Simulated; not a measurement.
# AlP: a jump into a vacancy on the Al sites, part 3 of 4

This session takes AlP and sets out to estimate the barrier for vacancy migration on the Al sites.

DFT PBEsol, scalar-relativistic, plane waves, PAW. The steps go on from the part before.

## (5) Relaxing the state after the jump

The input, input.yaml:

```yaml
crystal:
  lattice:
    - [-3.8616872884, 0.0, -6.3396303512]
    - [-3.8616872884, 0.0, 6.3396303512]
    - [3.8616872883, 6.6886385864, 0.0]
  atoms:
    - { symbol: Al, position: [0.1666232263, 0.1667101071, 0.3333333333] }
    - { symbol: Al, position: [0.6666232263, 0.6667101071, 0.8333333333] }
    - { symbol: Al, position: [-0.3333767737, -0.3332898929, 0.3333333333] }
    - { symbol: Al, position: [0.0832898929, 0.5833767737, 0.1666666667] }
    - { symbol: Al, position: [0.5832898929, 0.0833767737, 0.1666666667] }
    - { symbol: Al, position: [0.0832898929, 0.5833767737, 0.6666666667] }
    - { symbol: Al, position: [0.5832898929, 0.0833767737, 0.6666666667] }
    - { symbol: P, position: [0.4792101071, 0.8541232263, 0.3333333333] }
    - { symbol: P, position: [0.9792101071, 0.3541232263, 0.3333333333] }
    - { symbol: P, position: [0.4792101071, 0.8541232263, 0.8333333333] }
    - { symbol: P, position: [0.9792101071, 0.3541232263, 0.8333333333] }
    - { symbol: P, position: [0.8958767737, 0.7707898929, 0.1666666667] }
    - { symbol: P, position: [0.3958767737, 0.2707898929, 0.1666666667] }
    - { symbol: P, position: [0.8958767737, 0.7707898929, 0.6666666667] }
    - { symbol: P, position: [0.3958767737, 0.2707898929, 0.6666666667] }
total_charge: -3
basis:
  ecutwfc: 420
kpoints:
  mp_grid: { grid: [4, 4, 4] }
hamiltonian:
  xc: pbesol
scf:
  occupations: { method: gaussian, width: 0.05 }
output:
  forces: true
  stress: true
  eigenvalues: true
relax:
  adjacent_minimum: "off"
  f_tol: 0.02
  max_steps: 50
```

The run is started by

```sh
$ dft run input.yaml --threads 4 --pin off --max-ram 9216MiB --backend cpu --events-out ev --progress --plain --runs-dir out
```

Output:

```text
Warning: output.stress: scf.convergence.dr2_threshold = 1e-7 eV (the SCF's general default) is looser than the 1.5e-9 eV advised for a printed stress (1e-10 eV for each atom of the cell: 15). What an SCF threshold leaves in a stress goes as its square root, and in the free energy as the threshold itself, and one threshold admits the most on a small cell: of the crystals measured, under no hybrid functional and no lock of the moments, on runs that ended without the residual-converged pass, on stresses that held no estimate of that error, the worst erred by over 100 MPa in a component at 1e-7 eV an atom and by under 5 at 1e-10. Every solve of this run answers to scf.convergence.dr2_threshold, and the tensor of one is reported: a single SCF on the reported geometry and on this run's grids (its basis.xc_grid and basis.ecutrho_ratio typed), with scf.convergence.dr2_threshold at 1.5e-9 eV or tighter, prints it and tightens no other solve. Else set scf.convergence.dr2_threshold to 1.5e-9 eV or tighter. The threshold is an SCF's pass mark: one that does not reach it within its budget of iterations ends unconverged, or closes short of it on a stop that the run arms, and scf.convergence.dr2_threshold's page says what that costs each kind of run
Warning: RAYON_NUM_THREADS=4 ignored (pool sized by the plan → 4); use --threads N
Engine: dft, x86_64-unknown-linux-gnu
Pseudopotentials: kind: paw
Pseudopotential: Al, paw, valence charge 3, recommended cutoff 420 eV (normal), Al.paw
Pseudopotential: P, paw, valence charge 5, recommended cutoff 420 eV (normal), P.paw
Functional definition: PBEsol
  exchange = pbesol_x
  correlation = pbesol_c
Crystal: 15 atoms, lattice volume = 327.498 Å³
Basis set: ecut = 420 eV, 6411 PW (Γ), exchange–correlation on 100×100×108 points (8 copies of the dense FFT grid, shifted against one another)
Bands: 47, of which v1, the nominal top of the filled ones, is band 32 counted from 1 (31 counted from 0)
Symmetry: 2 space group operations
Space group: Cm (ITA 8), of the structure as read, at distance tolerance 6.9e-5 Å
k-points: 24 of 64 (time reversal used)
Non-local potential: Al, projectors of the file, l = 0: 2, l = 1: 2, l = 2: 1
Non-local potential: P, projectors of the file, l = 0: 2, l = 1: 2, l = 2: 2
PAW form: soft (Blöchl's): semilocal exchange-correlation on the pseudo side does not see the compensation charge
PAW frozen core: Al, regenerated for the run's functional, and the local potential with it (the file was generated under x = pbe(κ = 0.804, μ = 0.2195149727645171), c = pbe(β = 0.06672455060314922))
PAW frozen core: P, regenerated for the run's functional, and the local potential with it (the file was generated under x = pbe(κ = 0.804, μ = 0.2195149727645171), c = pbe(β = 0.06672455060314922))
PAW one-centre angular grid: Al, 110 points (default); XC on 64 Gauss nodes
PAW one-centre angular grid: P, 110 points (default); XC on 64 Gauss nodes
Initial density: superposition of atomic densities (neutral atoms scaled as one to the charged cell's electrons: chi_scale 0, normalization atom), corrected by the library's trained network
Initial wavefunctions: pseudopotential atomic-orbital guess
Functional: x = pbesol(κ = 0.804, μ = 0.12345679012345678), c = pbesol(β = 0.046)
SCF iter   1: F=—  HF=-9582.939936 eV  |F-HF|=—  |Δ(HF+E_count)|=         —  Δρ=2.05e-2  dr2=4.24e0  ethr=1.77e-3  ⟨swp⟩=10.6  Hψ=7188  notcnv=0  defer=24
preconditioner: auto → Resta (q_TF=auto, 2.078 Å⁻¹)  ε∞=5.1  [insulator: Δε(μ)=1.280 eV  Ē_g=8.133 eV  σ=0.050 eV  W_gap=1.00  n_scr=46 (ndim 8)  ℏωp=16.4 eV  f_vac=0.000  D(μ)=0.00/eV (n_scr^D=0)  ε∞_Penn≈5.1]
SCF iter   2: F=—  HF=-9581.837924 eV  |F-HF|=—  |Δ(HF+E_count)|=    1.10e0  Δρ=9.42e-3  dr2=9.32e-1  ethr=1.77e-3  ⟨swp⟩=3.0  Hψ=2082  notcnv=0  defer=197
SCF iter   3: F=—  HF=-9581.501961 eV  |F-HF|=—  |Δ(HF+E_count)|=   3.36e-1  Δρ=2.23e-3  dr2=5.34e-2  ethr=1.46e-3  ⟨swp⟩=2.8  Hψ=1632  notcnv=0  defer=197
SCF iter   4: F=—  HF=-9581.486332 eV  |F-HF|=—  |Δ(HF+E_count)|=   1.56e-2  Δρ=6.41e-4  dr2=2.10e-3  ethr=8.35e-5  ⟨swp⟩=3.2  Hψ=2258  notcnv=0  defer=194
SCF iter   5: F=—  HF=-9581.486649 eV  |F-HF|=—  |Δ(HF+E_count)|=   3.16e-4  Δρ=1.72e-4  dr2=2.17e-4  ethr=3.28e-6  ⟨swp⟩=2.1  Hψ=1672  notcnv=0  defer=194
SCF iter   6: F=-9581.486652 eV  HF=-9581.486650 eV  |F-HF|=2.14e-6  |Δ(HF+E_count)|=   1.06e-6  Δρ=4.37e-5  dr2=8.65e-6  ethr=1.56e-8  ⟨swp⟩=17.3  Hψ=8924  notcnv=0
SCF 1 converged in 6 iterations: F = -9581.486652 eV  dr2 = 8.65e-6
relax step   1: F+E_penalty+E_count = -9581.48665190 eV  Δ(F+E_penalty+E_count) = +0.000e0 eV  max|allowed force component| = 1.241e0 eV/Å  Δτ_max = 0.0000 Å  (6 SCF iters, dr2 threshold 1.00e-5 eV, accepted)
Initial density: handed on by an earlier stage of this run
Initial wavefunctions: those handed on with the density
iter 1 solved again at ethr=6.09e-4 eV; its pass at ethr=3.10e-3 eV (dr2=3.90e-1 eV) is discarded
SCF iter   1: F=—  HF=-9582.301331 eV  |F-HF|=—  |Δ(HF+E_count)|=         —  Δρ=7.10e-3  dr2=3.99e-1  ethr=6.09e-4  ⟨swp⟩=1.2  Hψ=5418  notcnv=0  defer=188
preconditioner: auto → Resta (q_TF=auto, 2.078 Å⁻¹)  ε∞=5.1  [insulator: Δε(μ)=0.625 eV  Ē_g=8.079 eV  σ=0.050 eV  W_gap=1.00  n_scr=46 (ndim 8)  ℏωp=16.4 eV  f_vac=0.000  D(μ)=0.00/eV (n_scr^D=0)  ε∞_Penn≈5.1]
SCF iter   2: F=—  HF=-9582.210614 eV  |F-HF|=—  |Δ(HF+E_count)|=   9.07e-2  Δρ=3.96e-3  dr2=1.12e-1  ethr=6.09e-4  ⟨swp⟩=2.9  Hψ=1382  notcnv=0  defer=188
SCF iter   3: F=—  HF=-9582.174172 eV  |F-HF|=—  |Δ(HF+E_count)|=   3.64e-2  Δρ=7.53e-4  dr2=6.08e-3  ethr=1.75e-4  ⟨swp⟩=3.9  Hψ=2003  notcnv=0  defer=194
SCF iter   4: F=—  HF=-9582.172393 eV  |F-HF|=—  |Δ(HF+E_count)|=   1.78e-3  Δρ=2.09e-4  dr2=2.70e-4  ethr=9.50e-6  ⟨swp⟩=2.5  Hψ=1887  notcnv=0  defer=190
SCF iter   5: F=-9582.172421 eV  HF=-9582.172425 eV  |F-HF|=3.47e-6  |Δ(HF+E_count)|=   3.21e-5  Δρ=6.73e-5  dr2=2.07e-5  ethr=1.50e-7  ⟨swp⟩=15.4  Hψ=7795  notcnv=0
SCF 2 converged in 5 iterations: F = -9582.172421 eV  dr2 = 2.07e-5
relax step   2: F+E_penalty+E_count = -9582.17242123 eV  Δ(F+E_penalty+E_count) = -6.858e-1 eV  max|allowed force component| = 2.808e-1 eV/Å  Δτ_max = 0.1743 Å  (5 SCF iters, dr2 threshold 9.62e-5 eV, accepted)
SCF iter   1: F=—  HF=-9582.208379 eV  |F-HF|=—  |Δ(HF+E_count)|=         —  Δρ=1.92e-3  dr2=1.05e-2  ethr=4.18e-4  ⟨swp⟩=4.2  Hψ=2793  notcnv=0  defer=194
preconditioner: auto → Resta (q_TF=auto, 2.078 Å⁻¹)  ε∞=5.1  [insulator: Δε(μ)=1.006 eV  Ē_g=8.128 eV  σ=0.050 eV  W_gap=1.00  n_scr=46 (ndim 8)  ℏωp=16.4 eV  f_vac=0.000  D(μ)=0.00/eV (n_scr^D=0)  ε∞_Penn≈5.1]
SCF iter   2: F=—  HF=-9582.206322 eV  |F-HF|=—  |Δ(HF+E_count)|=   2.06e-3  Δρ=1.08e-3  dr2=3.44e-3  ethr=1.65e-5  ⟨swp⟩=2.0  Hψ=1761  notcnv=0  defer=194
SCF iter   3: F=—  HF=-9582.205690 eV  |F-HF|=—  |Δ(HF+E_count)|=   6.32e-4  Δρ=1.26e-4  dr2=8.35e-5  ethr=5.37e-6  ⟨swp⟩=2.1  Hψ=1577  notcnv=0  defer=194
SCF iter   4: F=—  HF=-9582.205681 eV  |F-HF|=—  |Δ(HF+E_count)|=   9.61e-6  Δρ=4.33e-5  dr2=1.35e-5  ethr=1.30e-7  ⟨swp⟩=2.0  Hψ=1699  notcnv=0  defer=194
SCF iter   5: F=-9582.205678 eV  HF=-9582.205678 eV  |F-HF|=2.33e-7  |Δ(HF+E_count)|=   2.57e-6  Δρ=1.11e-5  dr2=1.01e-6  ethr=7.70e-9  ⟨swp⟩=15.8  Hψ=7028  notcnv=0
SCF 3 converged in 5 iterations: F = -9582.205678 eV  dr2 = 1.01e-6
relax step   3: F+E_penalty+E_count = -9582.20567794 eV  Δ(F+E_penalty+E_count) = -3.326e-2 eV  max|allowed force component| = 1.258e-1 eV/Å  Δτ_max = 0.0399 Å  (5 SCF iters, dr2 threshold 4.93e-6 eV, accepted)
SCF iter   1: F=—  HF=-9582.210027 eV  |F-HF|=—  |Δ(HF+E_count)|=         —  Δρ=7.74e-4  dr2=2.07e-3  ethr=2.59e-5  ⟨swp⟩=4.5  Hψ=3052  notcnv=0  defer=203
preconditioner: auto → Resta (q_TF=auto, 2.078 Å⁻¹)  ε∞=5.1  [insulator: Δε(μ)=1.037 eV  Ē_g=8.130 eV  σ=0.050 eV  W_gap=1.00  n_scr=46 (ndim 8)  ℏωp=16.4 eV  f_vac=0.000  D(μ)=0.00/eV (n_scr^D=0)  ε∞_Penn≈5.1]
SCF iter   2: F=—  HF=-9582.209646 eV  |F-HF|=—  |Δ(HF+E_count)|=   3.81e-4  Δρ=4.23e-4  dr2=5.78e-4  ethr=3.23e-6  ⟨swp⟩=1.3  Hψ=1389  notcnv=0  defer=203
SCF iter   3: F=—  HF=-9582.209517 eV  |F-HF|=—  |Δ(HF+E_count)|=   1.29e-4  Δρ=5.66e-5  dr2=1.53e-5  ethr=9.03e-7  ⟨swp⟩=2.5  Hψ=1599  notcnv=0  defer=203
SCF iter   4: F=—  HF=-9582.209515 eV  |F-HF|=—  |Δ(HF+E_count)|=   2.12e-6  Δρ=1.84e-5  dr2=2.10e-6  ethr=2.39e-8  ⟨swp⟩=2.8  Hψ=1729  notcnv=0  defer=203
SCF iter   5: F=-9582.209514 eV  HF=-9582.209514 eV  |F-HF|=1.37e-8  |Δ(HF+E_count)|=   3.65e-7  Δρ=4.25e-6  dr2=1.25e-7  ethr=1.55e-9  ⟨swp⟩=14.5  Hψ=6508  notcnv=0
SCF 4 converged in 5 iterations: F = -9582.209514 eV  dr2 = 1.25e-7
relax step   4: F+E_penalty+E_count = -9582.20951444 eV  Δ(F+E_penalty+E_count) = -3.836e-3 eV  max|allowed force component| = 6.011e-2 eV/Å  Δτ_max = 0.0214 Å  (5 SCF iters, dr2 threshold 9.89e-7 eV, accepted)
SCF iter   1: F=—  HF=-9582.210240 eV  |F-HF|=—  |Δ(HF+E_count)|=         —  Δρ=2.59e-4  dr2=2.23e-4  ethr=3.55e-6  ⟨swp⟩=2.5  Hψ=2462  notcnv=0  defer=200
preconditioner: auto → Resta (q_TF=auto, 2.078 Å⁻¹)  ε∞=5.1  [insulator: Δε(μ)=1.033 eV  Ē_g=8.127 eV  σ=0.050 eV  W_gap=1.00  n_scr=46 (ndim 8)  ℏωp=16.4 eV  f_vac=0.000  D(μ)=0.00/eV (n_scr^D=0)  ε∞_Penn≈5.1]
SCF iter   2: F=—  HF=-9582.210150 eV  |F-HF|=—  |Δ(HF+E_count)|=   9.00e-5  Δρ=1.44e-4  dr2=6.79e-5  ethr=3.48e-7  ⟨swp⟩=2.0  Hψ=1760  notcnv=0  defer=200
SCF iter   3: F=—  HF=-9582.210137 eV  |F-HF|=—  |Δ(HF+E_count)|=   1.25e-5  Δρ=1.84e-5  dr2=1.59e-6  ethr=1.06e-7  ⟨swp⟩=2.4  Hψ=1538  notcnv=0  defer=200
SCF iter   4: F=-9582.210137 eV  HF=-9582.210137 eV  |F-HF|=1.37e-7  |Δ(HF+E_count)|=   3.19e-7  Δρ=6.12e-6  dr2=2.38e-7  ethr=1.13e-9  ⟨swp⟩=13.4  Hψ=6377  notcnv=0
SCF 5 converged in 4 iterations: F = -9582.210137 eV  dr2 = 2.38e-7
relax step   5: F+E_penalty+E_count = -9582.21013657 eV  Δ(F+E_penalty+E_count) = -6.221e-4 eV  max|allowed force component| = 1.330e-2 eV/Å  Δτ_max = 0.0070 Å  (4 SCF iters, dr2 threshold 7.25e-7 eV, accepted)
iter 1 solved again at ethr=3.67e-10 eV; its pass at ethr=3.10e-3 eV (dr2=2.35e-7 eV) is discarded
SCF iter   1: F=—  HF=-9582.210136 eV  |F-HF|=—  |Δ(HF+E_count)|=         —  Δρ=6.13e-6  dr2=2.35e-7  ethr=3.67e-10  ⟨swp⟩=1.0  Hψ=2832  notcnv=0
preconditioner: auto → Resta (q_TF=auto, 2.078 Å⁻¹)  ε∞=5.1  [insulator: Δε(μ)=1.035 eV  Ē_g=8.127 eV  σ=0.050 eV  W_gap=1.00  n_scr=46 (ndim 8)  ℏωp=16.4 eV  f_vac=0.000  D(μ)=0.00/eV (n_scr^D=0)  ε∞_Penn≈5.1]
SCF iter   2: F=-9582.210137 eV  HF=-9582.210137 eV  |F-HF|=2.77e-8  |Δ(HF+E_count)|=   6.64e-7  Δρ=3.15e-6  dr2=6.59e-8  ethr=1.56e-10  ⟨swp⟩=3.0  Hψ=4213  notcnv=0
SCF 6 converged in 2 iterations: F = -9582.210137 eV  dr2 = 6.59e-8
relax step   6: F+E_penalty+E_count = -9582.21013663 eV  Δ(F+E_penalty+E_count) = -6.278e-8 eV  max|allowed force component| = 1.345e-2 eV/Å  Δτ_max = 0.0000 Å  (2 SCF iters, accepted)
SCF converged after 2 iterations
Free energy (F): -9582.210137 eV
Harris-Foulkes:  -9582.210137 eV  (|F-HF|=2.77e-8)
Internal energy: -9582.210137 eV  (E = F + TS)
E sigma→0 (E₀):  -9582.210137 eV
Fermi energy:    5.706967 eV
--- Per-component energies (eV) ---
  E_band       = 12.161093
  E_kinetic    = 748.695068
  E_local      = -686.443188  (includes V_loc(G=0)·N_el)
  E_nonlocal   = 354.616247
  E_hartree    = 201.289396
  E_xc         = -786.135857
  E_vxc        = -718.333903  (∫ρ·V_xc dr)
  E_paw        = -7619.079233  (= ΣΔE_a)
  E_vpaw       = -88.951890  (= ΣTr[D̂ρ^β])
  E_aug_tail   = 0.000005  (compensation charges beyond the density's cutoff)
  E_ewald      = -1795.655317
  E_core_change = 0.502742  (= ΣΔE_core)
  E_smearing   = -0.000000  (= −TS)
  E_closure    = -0.000000  (closes the sum)
  E_deformation_potential = -33.829728  (in the stress; not in F)
  Σ components = -9582.210137   (vs F -9582.210137, Δ=0.00e0)
--- Forces (eV/Å), atoms counted from 1 ---
  atom   1  Al     0.00102844     0.00371932     0.00157980
  atom   2  Al     0.00000000    -0.00282505     0.00121412
  atom   3  Al    -0.00102844     0.00371932     0.00157980
  atom   4  Al    -0.00000000     0.00478059     0.00552997
  atom   5  Al     0.00000000    -0.00239982     0.00028541
  atom   6  Al    -0.00107567     0.00144131     0.00201683
  atom   7  Al     0.00107567     0.00144131     0.00201683
  atom   8  P     -0.00237607     0.00421809     0.01109495
  atom   9  P      0.00237607     0.00421809     0.01109495
  atom  10  P      0.00000000    -0.00034929     0.00000486
  atom  11  P      0.00000000    -0.01344336     0.00360254
  atom  12  P     -0.00000000     0.00009361    -0.00943317
  atom  13  P      0.00000000    -0.00252625    -0.00887991
  atom  14  P     -0.00014894    -0.00101652    -0.01088911
  atom  15  P      0.00014894    -0.00101652    -0.01088911
  max |Σ_I F_I| component: 7.13e-5 eV/Å
--- Stress (GPa, compression-positive) ---
       -6.001722      -0.000000       0.000000
       -0.000000      -5.847061      -0.078207
        0.000000      -0.078207      -5.815667
  P = ⅓ Tr σ = -5.8881 GPa (-58.881 kbar)
--- Band table (eV; the first three rows and the last of 24) ---
  k-point 0: bands = ["-7.0253", "-5.4361", "-5.3474", "-5.3143", "-4.8714", "-4.7968", "-4.6639", "-4.4742", "-1.2132", "-1.1333", "-1.1016", "-0.9560", "-0.9269", "-0.2776", "0.8945", "1.4367", "2.3489", "2.4646", "2.7061", "2.7859", "2.7939", "2.9298", "2.9749", "3.2060", "3.3277", "3.6683", "3.6985", "4.0618", "4.0678", "4.8853", "5.1345", "5.1895", "6.2244", "6.3733", "6.5849", "6.7268", "7.0525", "7.0725", "7.3927", "7.5117", "7.8128", "7.8732", "7.8986", "8.1865", "8.7420", "8.9057", "9.0404"]
  k-point 1: bands = ["-6.8835", "-5.7814", "-5.3298", "-5.2991", "-4.9296", "-4.7530", "-4.6844", "-4.4780", "-1.0589", "-0.9663", "-0.8942", "-0.7473", "-0.7442", "0.2374", "0.7506", "1.5310", "2.0011", "2.0676", "2.2314", "2.4124", "2.5434", "2.9076", "3.0086", "3.0553", "3.2010", "3.2681", "3.6002", "3.7445", "4.0093", "4.3699", "4.8817", "5.1047", "6.4734", "6.8780", "7.1684", "7.3782", "7.5435", "7.5451", "8.0277", "8.0536", "8.2014", "8.3604", "8.4766", "8.5223", "8.8525", "9.0076", "9.3224"]
  k-point 2: bands = ["-6.6065", "-6.2295", "-5.3449", "-5.2144", "-4.9313", "-4.7324", "-4.7043", "-4.5891", "-0.8471", "-0.7282", "-0.6320", "-0.5274", "-0.5091", "0.8759", "1.1168", "1.2157", "1.4163", "1.4767", "1.8194", "1.8655", "2.4447", "2.6934", "2.7334", "2.9877", "3.1408", "3.3477", "3.4759", "3.6503", "3.9071", "4.0211", "4.7908", "5.0036", "6.8361", "7.2563", "7.3459", "7.5322", "7.9340", "7.9712", "8.2958", "8.6952", "8.9102", "9.0679", "9.1573", "9.2240", "9.4411", "9.4975", "9.6546"]
  k-point 23: bands = ["-6.1270", "-5.8986", "-5.8361", "-5.5594", "-5.4717", "-5.0167", "-4.4907", "-4.4475", "-0.5550", "-0.3680", "0.2750", "0.4659", "0.5263", "0.5984", "0.6728", "0.9510", "1.0190", "1.3187", "1.3981", "2.1940", "2.4728", "2.5091", "2.6387", "2.6664", "2.7835", "3.1333", "3.1701", "3.3648", "3.3882", "3.4570", "3.9458", "4.6840", "6.9183", "7.0977", "7.2070", "7.3473", "7.5395", "8.1818", "8.9555", "9.1781", "9.3239", "9.3509", "9.4695", "9.5819", "9.6169", "9.7892", "10.0568"]
--- Relaxed structure (6 steps of the walk, 6 accepted, 0 SCFs on fresh bases) ---
  F+E_penalty+E_count = -9582.21013663 eV   max|allowed force component| = 1.345e-2 eV/Å
  atoms:
    - { symbol: Al, position: [0.19317412463510028, 0.17568532882162044, 0.34272811569193123] }
    - { symbol: Al, position: [0.6656066513108712, 0.6484734352305748, 0.8140800865414459] }
    - { symbol: Al, position: [-0.3329572131296894, -0.35044600894316913, 0.3427281156919312] }
    - { symbol: Al, position: [0.07527722183285163, 0.5794287567235197, 0.15470597855637142] }
    - { symbol: Al, position: [0.5812081874735034, 0.08638364255514311, 0.1675918300286467] }
    - { symbol: Al, position: [0.06885372664753747, 0.5865432039902314, 0.6717779075587912] }
    - { symbol: Al, position: [0.5852347035685596, 0.10292418091125358, 0.6717779075587911] }
    - { symbol: P, position: [0.4795555002961417, 0.8496540033995467, 0.3352741586319068] }
    - { symbol: P, position: [0.9856201552323601, 0.3557186583357651, 0.3352741586319069] }
    - { symbol: P, position: [0.47953252820633563, 0.850131605351534, 0.8296641335578697] }
    - { symbol: P, position: [0.9826409807785659, 0.34896946960130687, 0.8316104503798728] }
    - { symbol: P, position: [0.8926330201996825, 0.774755366874993, 0.16738838707467554] }
    - { symbol: P, position: [0.38621560327614934, 0.261420130258608, 0.14763573353475745] }
    - { symbol: P, position: [0.9140575985801633, 0.8004908667886839, 0.6772148516305516] }
    - { symbol: P, position: [0.37672398484186753, 0.2631572530503882, 0.6772148516305516] }
```

Run time: 58 s. Hardware: 4 threads of Intel Xeon Platinum 8259CL at 2.50GHz (Skylake/Cascade Lake), shared host; peak memory 0.9 GiB.

Relaxation path:

```
step  E - E(step 1) (eV/cell)  largest force component (eV/Å)
   1                   0.0000                          1.2405
   2                  -0.6858                          0.2808
   3                  -0.7190                          0.1258
   4                  -0.7229                          0.0601
   5                  -0.7235                          0.0133
   6                  -0.7235                          0.0134
```

Step 1 is the start.

(Part 3 of 4 ends here.)
